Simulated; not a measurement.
CrWN2:

```
W Cr N
1.0
     1.42846    0.82472    5.32955
    -1.42846    0.82472    5.32955
     0.00000   -1.64944    5.32955
W Cr N
1 1 2
Direct
  0.00161 0.00161 0.00161
  0.16791 0.16791 0.16791
  0.75263 0.75263 0.75263
  0.58305 0.58305 0.58305
```

The cell comes from a database or a generator and needn't be the stable form of this composition.

Base run:

* Program: an electronic-structure code
* Functional: PBE
* Potentials or basis: built-in PAW
* Cutoff: 420 eV (not typed: the program's choice for these potentials)
* k mesh: 9 × 9 × 9
* Occupations: fermi-dirac, width 0.05 eV
* Spin: collinear spin, ferromagnetic start
* Starting moments: [0.0, 0.8, 0.0, 0.0] μB
* Fixed moment: 0.8 μB

Its results: pressure -1.5 GPa; site moments W +0.01; Cr +0.69; N -0.00, +0.01 μB; largest force 0.157 eV/Å.

Problem. The run is repeated on the same cell with these changes: fixed moment from 0.8 μB to 4.5 μB; moments at the start from [0.0, 0.8, 0.0, 0.0] to [0.0, 4.5, 0.0, 0.0]. What comes out?

Solution. Pressure 25.2 GPa; site moments W +0.42; Cr +2.91; N +0.07, +0.13 μB; largest force 0.866 eV/Å.

Caveats: the total moment is fixed, so each spin has its own Fermi level; a cell with one magnetic atom can't hold antiferromagnetic order, which such compounds often take; the thresholds are loose for stress.

Time and hardware: two timed runs behind this (PBE single point; inputs of 4 atoms) took 15 s of wall time each, on 2 threads of Arm Neoverse V2. Launch command: `dft run input.yaml --threads 2 --pin off --max-ram 5632MiB --backend cpu --events-out ev --progress --plain --runs-dir out`. The hosts were shared, so the times are rough. The program was a development build.
